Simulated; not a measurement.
# NaTiO2 under changes of volume

One of the cells (10.613 Å³/atom); the others are scaled copies at fixed shape and fractional positions:

```
Ti Na O
1.0
     1.50659    0.86983    5.39905
    -1.50659    0.86983    5.39905
     0.00000   -1.73966    5.39905
Ti Na O
1 1 2
Direct
  0.50000 0.50000 0.50000
  0.00000 0.00000 0.00000
  0.23620 0.23620 0.23620
  0.76380 0.76380 0.76380
```

The cell comes from a database or a generator and needn't be the stable form of this composition.

| Item | Value |
| --- | --- |
| Program | unnamed code |
| Functional | PBEsol |
| Potentials or basis | all-electron LAPW, scalar-relativistic |
| Cutoff | 367 eV (chosen from the basis error) |
| Basis error allowed | 0.001 eV/atom |
| k mesh | 10 × 10 × 10 |
| Occupations | fermi-dirac, width 0.05 eV |
| Spin | no spin polarisation |

| volume (Å³/atom) | energy over the lowest point (meV/atom) | pressure (GPa) | largest force (eV/Å) |
| --- | --- | --- | --- |
| 9.976 | 8.04 | 7.1 | 0.580 |
| 10.188 | 1.49 | 3.0 | 0.359 |
| 10.401 | 0.00 | -0.6 | 0.155 |
| 10.613 | 3.07 | -3.9 | 0.033 |
| 10.825 | 10.21 | -6.8 | 0.208 |
| 11.038 | ? | ? | ? |
| 11.250 | 35.06 | -11.7 | 0.519 |

Problem. What does the run at 11.038 Å³/atom give?

Solution. Energy over the lowest point 21.00 meV/atom; pressure -9.4 GPa; largest force 0.369 eV/Å.

Worked out: A Birch-Murnaghan fit of order 3 (a polynomial in V^(-2/3)) to the other rows has its minimum at 10.36 Å³/atom with B0 = V·E''(V) = 171 GPa and B' = 4.4 at fixed shape and positions, which overstates the stiffness. It gives 21.03 meV/atom at 11.038 Å³/atom, against the run's 21.00, and -dE/dV = -9.4 GPa, against -9.4.

Energies are extrapolated to zero smearing.

Caveats: an odd number of electrons without spin polarisation forces a metal; a magnetic or distorted state may lie lower.

Run times: 7 timed runs behind this (PBEsol single point; inputs of 4 atoms) needed 39 to 43 s of wall time each (median 39 s), on 2 threads of Arm Neoverse V1. Launch command: `dft run input.yaml --threads 2 --pin off --max-ram 8192MiB --backend cpu --events-out ev --progress --plain --runs-dir out`. The hosts were shared, and the program was a development build.
